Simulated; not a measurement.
Geometry optimisation: input, command and trajectory.

```yaml
crystal:
  lattice:
    - [3.5769028031, 0.0, 0.0]
    - [-1.7884514015, 3.0976886943, 0.0]
    - [0.0, 0.0, 6.383230641]
  atoms:
    - { symbol: Ti, position: [0.6666666667, 0.3333333333, 0.75] }
    - { symbol: Ti, position: [0.3333333333, 0.6666666667, 0.25] }
    - { symbol: As, position: [0.0, 0.0, 0.0] }
    - { symbol: As, position: [0.0, 0.0, 0.5] }
basis:
  ecutwfc: 420
kpoints:
  mp_grid: { grid: [12, 12, 8] }
hamiltonian:
  xc: pbe
scf:
  occupations: { method: gaussian, width: 0.1 }
output:
  forces: true
  stress: true
  eigenvalues: true
relax:
  adjacent_minimum: "off"
  f_tol: 0.01
  max_steps: 60
  cell: { stress_tol: 0.1 }
```

```bash
dft run input.yaml --threads 1 --pin off --max-ram 2560MiB --backend cpu --events-out ev --progress --plain --runs-dir out
```

Computed with DFT PBE, scalar-relativistic, plane waves, PAW.

Of 4 frames 3 are shown, positions in Å and forces in eV/Å; the SCF threshold varies from step to step. Steps run on the plane waves of an earlier cell, with a Pulay correction in the pressure. The basis is chosen afresh for the last frame, the zero of the energies, and at times for earlier ones too; energy and pressure step there, also at an unchanged geometry.

```xyz
4
Lattice="3.5769 0.0000 0.0000 -1.7885 3.0977 0.0000 0.0000 0.0000 6.3832" Properties=species:S:1:pos:R:3:forces:R:3 pbc="T T T" step=1 free_energy_over_end_meV_per_atom=0.55 pressure_GPa=0.13
Ti    1.7885    1.0326    4.7874    0.0000    0.0000    0.0000
Ti    0.0000    2.0651    1.5958    0.0000    0.0000    0.0000
As    0.0000    0.0000    0.0000    0.0000    0.0000    0.0000
As    0.0000    0.0000    3.1916    0.0000    0.0000    0.0000
4
Lattice="3.6019 0.0000 0.0000 -1.8010 3.1194 0.0000 0.0000 0.0000 6.3166" Properties=species:S:1:pos:R:3:forces:R:3 pbc="T T T" step=2 free_energy_over_end_meV_per_atom=0.07 pressure_GPa=-0.15
Ti    1.8010    1.0398    4.7375    0.0000    0.0000    0.0000
Ti    0.0000    2.0796    1.5792    0.0000    0.0000    0.0000
As    0.0000    0.0000    0.0000    0.0000    0.0000    0.0000
As    0.0000    0.0000    3.1583    0.0000    0.0000    0.0000
4
Lattice="3.5949 0.0000 0.0000 -1.7974 3.1133 0.0000 0.0000 0.0000 6.3316" Properties=species:S:1:pos:R:3:forces:R:3 pbc="T T T" step=4 free_energy_over_end_meV_per_atom=0.00 pressure_GPa=-0.01
Ti    1.7974    1.0378    4.7487    0.0000    0.0000    0.0000
Ti    0.0000    2.0755    1.5829    0.0000    0.0000    0.0000
As    0.0000    0.0000    0.0000    0.0000    0.0000    0.0000
As    0.0000    0.0000    3.1658    0.0000    0.0000    0.0000
```

It took 23 s on 1 thread of Intel(R) Xeon(R) 6975P-C (Granite Rapids), with other jobs on the host, peak memory 0.51 GiB.